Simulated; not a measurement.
## EuZnGe

**What was measured.** “Anisotropic magnetotransport properties coupled with spiral spin modulation in a triangular-lattice magnet EuZnGe”, 2022, arxiv:2208.02385 reports, for a bulk crystal of EuZnGe at 300 K: lattice constant a 4.37 ± 0.0005 Å; lattice constant c 8.5994 ± 0.0005 Å.

Computed with an electronic-structure code (plane waves, PAW, 420 eV cutoff): PBE, scalar-relativistic, collinear spin, Γ-centred 8×8×4 mesh, 0.05 eV Gaussian smearing; PAW files: the program's generated set soft_2.

```cif
data_structure
_symmetry_space_group_name_H-M 'P6_3/mmc'
_symmetry_Int_Tables_number 194
_cell_length_a 4.3305
_cell_length_b 4.3305
_cell_length_c 8.4599
_cell_angle_alpha 90.000
_cell_angle_beta 90.000
_cell_angle_gamma 120.000
_cell_volume 137.39
loop_
_atom_site_label
_atom_site_type_symbol
_atom_site_symmetry_multiplicity
_atom_site_Wyckoff_symbol
_atom_site_fract_x
_atom_site_fract_y
_atom_site_fract_z
_atom_site_occupancy
Eu1 Eu 2 a 0.00000 0.00000 0.50000 1
Ge1 Ge 2 d 0.66667 0.33333 0.25000 1
Zn1 Zn 2 c 0.66667 0.33333 0.75000 1
```

The chain of runs began from a structure of the Materials Project database, expanded in volume; all values here are this work's own. Such entries can be computed or ordered models and not known phases.

Magnetic state: ferromagnetic, site spin moments Eu 6.77 μB.

The cell above was scaled in volume, and shape and atoms were relaxed at each volume within its symmetry. Energies are counted from the cell above.

Cell and atoms are those of this level's equilibrium.

```csv
V (Å³/atom),ΔE (meV/atom),P (GPa),largest moment (μB)
21.64,11.0,2.9,6.74
21.98,5.7,2.1,6.75
22.44,1.4,1.0,6.76
22.90,0.0,0.0,6.77
23.36,1.3,-0.9,6.78
23.81,5.0,-1.7,6.79
24.50,14.7,-2.8,6.81
25.19,28.6,-3.7,6.82
```

**Question.** What do the points give for the equilibrium volume, the bulk modulus and its pressure derivative (third-order Birch–Murnaghan)?

**Answer.** V0 = 22.90 Å³/atom, B0 = 47 GPa, B0′ isn't fixed: the energies give 3.8, and a fit of the pressures differs by over 0.35.

B0·V0 = 46.5 GPa × 22.90 Å³ = 6.65 eV/atom sets the scale: near the minimum ΔE ≈ ½ B0 V0 x², with x = V/V0 − 1, and a pressure of 0.5 GPa squeezes the volume by about 1 %. At the ends of the curve: x = −5.5 % predicts 10.0 meV/atom and the run gives 11.0; x = +10.0 % predicts 33.3 meV/atom and the run gives 28.6. Compression costs more and expansion less than the parabola says, since the crystal stiffens as it shrinks; B0′ measures that.

**Against experiment.** Measured lattice constant a of EuZnGe: 4.37 Å (300 K; “Anisotropic magnetotransport properties coupled with spiral spin modulation in a triangular-lattice magnet EuZnGe”, 2022, arxiv:2208.02385). This calculation gives 4.330 Å (-0.9 %). Against the measured lattice constant c of EuZnGe, 8.5994 Å (300 K; “Anisotropic magnetotransport properties coupled with spiral spin modulation in a triangular-lattice magnet EuZnGe”, 2022, arxiv:2208.02385), the calculated 8.460 Å is off by -1.6 %. The calculation is for a static lattice, without zero-point motion or thermal expansion, which are too small to cover a miss of this size.

Without a U the 4f levels of Eu lie too near the Fermi level, so their share of the states there, and what hangs on it, is overstated. Scalar-relativistic only: spin–orbit splittings of the heavy atoms' levels are missing. The run wasn't fully tested for a lower electronic state. Site moments are of spin, integrated over atomic spheres. The run is a metal.

Timing: 8 of the runs behind this (inputs of 6 atoms) took 37 to 60 s of wall time each (median 44 s), on 4 threads of Arm Neoverse V2. Launch command: `dft run input.yaml --threads 4 --pin off --max-ram 7168MiB --backend cpu --events-out ev --progress --plain --runs-dir out`. The hosts were shared, so the times are rough. The program was a development build.
